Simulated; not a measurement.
**Ba2HN: the effect of exact exchange**

Ba2HN:

```
Ba N H
1.0
     2.01300    1.16221    6.83100
    -2.01300    1.16221    6.83100
     0.00000   -2.32441    6.83100
Ba N H
2 1 1
Direct
  0.75996 0.75996 0.75996
  0.24004 0.24004 0.24004
  0.50000 0.50000 0.50000
  0.00000 0.00000 0.00000
```

Alike in all runs:

* Program: an electronic-structure code
* Task: single point
* Functional: HSE06 form with a typed share of exact exchange
* Potentials or basis: built-in PAW
* Cutoff: 420 eV (not typed: the program's choice for these potentials)
* k mesh: 4 × 4 × 4
* Occupations: fermi-dirac, width 0.05 eV
* Spin: no spin polarisation

Task: One run gave: gap on the mesh 2.15 eV; pressure -0.8 GPa; largest force 0.31 eV/Å. Which exact exchange did it use?
A. 0.5
B. 0.3
C. 0.25
D. 0.4

Result: B.

| exact exchange | gap on the mesh (eV) | pressure (GPa) | largest force (eV/Å) |
| --- | --- | --- | --- |
| 0.25 | 1.97 | -0.6 | 0.27 |
| 0.3 | 2.15 | -0.8 | 0.31 |
| 0.4 | 2.54 | -1.1 | 0.39 |
| 0.5 | 2.94 | -1.4 | 0.46 |

Caveats: all runs use coarse meshes; spin-orbit coupling is left out, which moves the levels of the heavy elements; the PAW data sets come from PBE, with cores solved anew for the run's functional, which leaves a small shift of forces and pressure; the thresholds are loose for stress.

A k mesh can miss the band edges.

Cost: 4 timed runs behind this (inputs of 4 atoms) took 18 to 21 s of wall time each, on 2 threads of Intel Xeon 6975P-C (Granite Rapids). Launch command: `dft run input.yaml --threads 2 --pin off --max-ram 5632MiB --backend cpu --events-out ev --progress --plain --runs-dir out`. The hosts were shared, and the program was a development build.
